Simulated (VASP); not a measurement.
Set up this calculation in VASP 6.6.1, as the native input.

```yaml
Task: single point
Functional: PBE
Potentials_or_basis: VASP PAW PBE potentials, release 64 (Ta_pv, Ga_d)
Cutoff: 520 eV
k_mesh: 6 × 6 × 6
Occupations: gaussian, width 0.1 eV
Spin: no spin polarisation
Dipole_correction: no
Further_INCAR_settings: ALGO = Normal; EDIFF = 1e-06; NBANDS = 33
```

The structure of TaGa3 lies in POSCAR:

```
TaGa3
1.0
   -1.8951681900      1.8951681900      4.3318810500
    1.8951681900     -1.8951681900      4.3318810500
    1.8951681900      1.8951681900     -4.3318810500
Ta Ga
1 3
Direct
    0.0000000000      0.0000000000      0.0000000000
    0.5000000000      0.5000000000      0.0000000000
    0.7500000000      0.2500000000      0.5000000000
    0.2500000000      0.7500000000      0.5000000000
```

The cell comes from a database or a generator and needn't be the stable form of this composition.

One way to write it, as run:

INCAR

```
ALGO     = Normal         # electronic algorithm
EDIFF    = 1E-6           # SCF threshold, eV
ENCUT    = 520            # plane-wave cutoff, eV
GGA      = PE             # functional
ISIF     = 2              # what is computed and relaxed
ISMEAR   = 0              # smearing method
LASPH    = True           # aspherical terms in the spheres
LCHARG   = False          # write CHGCAR
LREAL    = False          # projectors in reciprocal space
LWAVE    = False          # write WAVECAR
NBANDS   = 33             # bands
NELM     = 100            # most SCF steps
PREC     = Accurate       # precision mode
SIGMA    = 0.1            # smearing width, eV
```

KPOINTS

```
k-points
0
Gamma
  6 6 6
```

Potentials or basis: VASP PAW PBE potentials, release 64 (Ta_pv, Ga_d).

Command:

```bash
$ cat potpaw_PBE.64/Ta_pv/POTCAR potpaw_PBE.64/Ga_d/POTCAR > POTCAR
$ mpirun -np 1 vasp_std > vasp.out
```

It gave:

```json
{
  "Pressure": "4.6 GPa",
  "Band gap on the k mesh": "none (metal or under the smearing width)"
}
```

Caveat: the k mesh is coarse (spacing up to 0.39 Å⁻¹), so the values aren't converged.

It took 80 s on 1 thread of AMD EPYC 7R13 Processor (Zen 3), with other jobs on the host, peak memory 0.23 GiB.
